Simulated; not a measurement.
## GaP: elastic constants from stress and strain

```xyz
2
Lattice="0.0000 2.7252 2.7252 2.7252 0.0000 2.7252 2.7252 2.7252 0.0000" Properties=species:S:1:pos:R:3 pbc="T T T"
Ga    0.0000    0.0000    0.0000
P     4.0879    4.0879    4.0879
```

Atom numbers follow the list: Ga1, P2.

Conventional cell: a = 5.451 Å, b = 5.451 Å, c = 5.451 Å, α = 90.00°, β = 90.00°, γ = 90.00°. Ga (atom 1) is surrounded by 4 P at 2.36 Å. Around P (atom 2) lie 4 Ga at 2.36 Å.

The cell is COD entry 9008846, as deposited and not checked against the literature; nothing was relaxed.

Method: DFT, PBE, all-electron LAPW, scalar-relativistic.

Settings: a Γ-centred 10×10×10 k mesh, Fermi–Dirac smearing of 0.05 eV, basis error target 0.5 meV/atom, no spin polarisation.

The unstrained cell is at 2.48 GPa. Large strains and very small stresses are left out. Each strain is applied once, with fractional coordinates held (clamped ions), and σ below is the change of stress, positive in tension. One finite strain gives stress–strain coefficients at this pressure with an error of the order of the strain times third-order constants, a few per cent for each per cent of strain.

Task: Estimate the stiffness probed by this change, and the stress that it gives: equal xy, yz and zx engineering shear strains of -1 %.

Result: σxy = -0.93 GPa and γxy = 2εxy = -0.0100, so C44 (clamped ions) = σxy/γxy = 93 GPa.

Task: Estimate the stiffness probed by this change, and the stress that it gives: equal xy, yz and zx engineering shear strains of +1 %.

Result: σxy = 0.89 GPa and γxy = 2εxy = 0.0100, so C44 (clamped ions) = σxy/γxy = 89 GPa.

Task: The two estimates of C44 (clamped ions) differ. Why, and which value is best?

Result: Finite strains add third-order terms, which change sign with the strain; interpolating the two linearly to zero strain gives 91 GPa, the better value.

Run times: 3 timed runs behind this (inputs of 2 atoms) needed 25 to 30 s of wall time each, on one thread of Intel Xeon Platinum 8488C (Sapphire Rapids), where recorded. Launch command of the longest: `dft run input.yaml --threads 1 --pin off --max-ram 3072MiB --backend cpu --events-out ev --progress --plain --runs-dir out`. Some hosts were shared, and the program was a development build.
